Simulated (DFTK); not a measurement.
The system is ScF3.

```
Sc F
1.0
     4.01245    0.00000    0.00000
     0.00000    4.01245    0.00000
     0.00000    0.00000    4.01245
Sc F
1 3
Cartesian
  0.0000 0.0000 0.0000
  0.0000 0.0000 2.0062
  0.0000 2.0062 0.0000
  2.0062 0.0000 0.0000
```

Program: DFTK 0.8.2. Alike in all runs: no spin polarisation; cell as given; smearing fermi-dirac 0.05 eV.

Q: Order these runs on this cell by their band gap on the k mesh, lowest first.
A. level PBEsol; potentials or basis dojo.nc.sr.pbesol.v0_4_1.standard.upf (PBEsol); k mesh 7 × 7 × 7; cutoff (eV) 1143
B. level BJ06; potentials or basis SG15 1.2 (PBE); k mesh 4 × 4 × 4; cutoff (eV) 1225
C. level TASK; potentials or basis SG15 1.2 (PBE); k mesh 4 × 4 × 4; cutoff (eV) 1225

A: A (6.35 eV), B (6.83 eV), C (8.19 eV).

Caveats: the program warned that the kinetic-energy density falls under its von Weizsäcker bound, which can give unphysical results (some runs); an odd mesh through Γ misses points on the zone boundary, where band edges often lie (some runs); the program leaves the constant c of mgga_x_tb09 at 1, so the potential is Becke-Johnson's (BJ06) and not Tran and Blaha's, with levels but no total energy (some runs).

A k mesh can miss the band edges, odd and even meshes differently.

Run times: 3 timed runs behind this (inputs of 4 atoms) took 3.4 to 6 min of wall time each, on one thread of AMD EPYC (Zen 3) or Intel Xeon 6975P-C (Granite Rapids). Of these: TASK band structure, 5.3 min; PBEsol single point, 6 min. Launch command: `julia --threads=1 run.jl`. The times give a sense of scale, and aren't a controlled comparison. The hosts were shared with other jobs, which can slow a run.
